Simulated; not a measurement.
**A run on HfS that went wrong**

The input below was meant for crystalline HfS, with PBE, plane waves and PAW.

```yaml
crystal:
  lattice:
    - [1.7913678619, 0.0, 0.0]
    - [-0.8956839309, 1.5513700759, 0.0]
    - [0.0, 0.0, 1.8146727976]
  atoms:
    - { symbol: Hf, position: [0.0, 0.0, 0.0] }
    - { symbol: S, position: [0.6666666667, 0.3333333333, 0.5] }
basis:
  ecutwfc: 420
kpoints:
  mp_grid: { grid: [12, 12, 12] }
hamiltonian:
  xc: pbe
scf:
  occupations: { method: gaussian, width: 0.1 }
  max_iter: 82
output:
  forces: true
  stress: true
  eigenvalues: true
```

Command:

```bash
dft run input.yaml --threads 1 --pin off --max-ram 2560MiB --backend cpu --events-out ev --progress --plain --runs-dir out
```

The program printed (HF is the Harris–Foulkes energy, dr2 the density residual in eV):

```text
Pseudopotential: S, paw, valence charge 6, recommended cutoff 420 eV (normal)
Crystal: 2 atoms, lattice volume = 5.043 Å³
Basis set: ecut = 420 eV, 85 PW (Γ), exchange–correlation on 24×24×30 points (8 copies of the dense FFT grid, shifted against one another)
Bands: 20, of which v1, the nominal top of the filled ones, is band 16 counted from 1 (15 counted from 0)
Symmetry: 12 space group operations
Space group: P-6m2 (ITA 187), of the structure as read, at distance tolerance 1.7e-5 Å
k-points: 133 of 1728 (time reversal used)
Initial density: superposition of atomic densities, corrected by the library's trained network
SCF iter   1: HF=-16691.596739 eV  Δρ=5.70e0  dr2=6.10e2
SCF iter   2: HF=-16432.098120 eV  Δρ=1.62e0  dr2=7.68e1
SCF iter   3: HF=-16405.318734 eV  Δρ=3.81e-1  dr2=4.56e0
SCF iter   4: HF=-16397.404314 eV  Δρ=9.76e-2  dr2=1.08e-1
   ...
SCF iter   7: HF=-16397.339559 eV  Δρ=3.40e-4  dr2=1.09e-6
SCF iter   8: HF=-16397.339580 eV  Δρ=3.54e-5  dr2=3.09e-8
SCF iter   9: F=-16397.339580 eV  HF=-16397.339580 eV  Δρ=5.17e-6  dr2=6.81e-10
SCF 1 converged in 9 iterations: F = -16397.339580 eV  dr2 = 6.81e-10
SCF converged after 9 iterations
Free energy (F): -16397.339580 eV
E sigma→0 (E₀):  -16397.338223 eV
Entropy (-TS):   -0.002713 eV (-1.357 meV/atom)
Fermi energy:    122.251671 eV
--- Forces (eV/Å), atoms counted from 1 ---
  atom   1  Hf    -0.00000000     0.00000000     0.00000000
  atom   2  S     -0.00000000     0.00000000     0.00000000
--- Stress (GPa, compression-positive) ---
    13005.097528      -0.000000      -0.000000
       -0.000000   13005.097528       0.000000
       -0.000000       0.000000   15268.251364
  P = ⅓ Tr σ = 13759.4821 GPa (137594.821 kbar)
```

Question: The run finished without an error. What is wrong all the same?

Answer: The fault is lattice vectors converted from bohr twice. Every length is 0.529 of its true value, so the cell is crushed to 15 % of its volume. The cure is the vectors in angstrom.

Fix (which also takes the iteration limit of the reference run):

```diff
 crystal:
   lattice:
-    - [1.7913678619, 0.0, 0.0]
-    - [-0.8956839309, 1.5513700759, 0.0]
-    - [0.0, 0.0, 1.8146727976]
+    - [3.3851959966, 0.0, 0.0]
+    - [-1.6925979983, 2.9316657298, 0.0]
+    - [0.0, 0.0, 3.42923596]
 scf:
-  max_iter: 82
```

With the mended input the run converges and gives a pressure of 2.25 GPa, no gap. The faulty run's energy lay 115 eV per atom higher.

The mended run took 9.3 s on 1 thread of Intel(R) Xeon(R) Processor @ 2.70GHz, on a shared host, peak memory 0.42 GiB.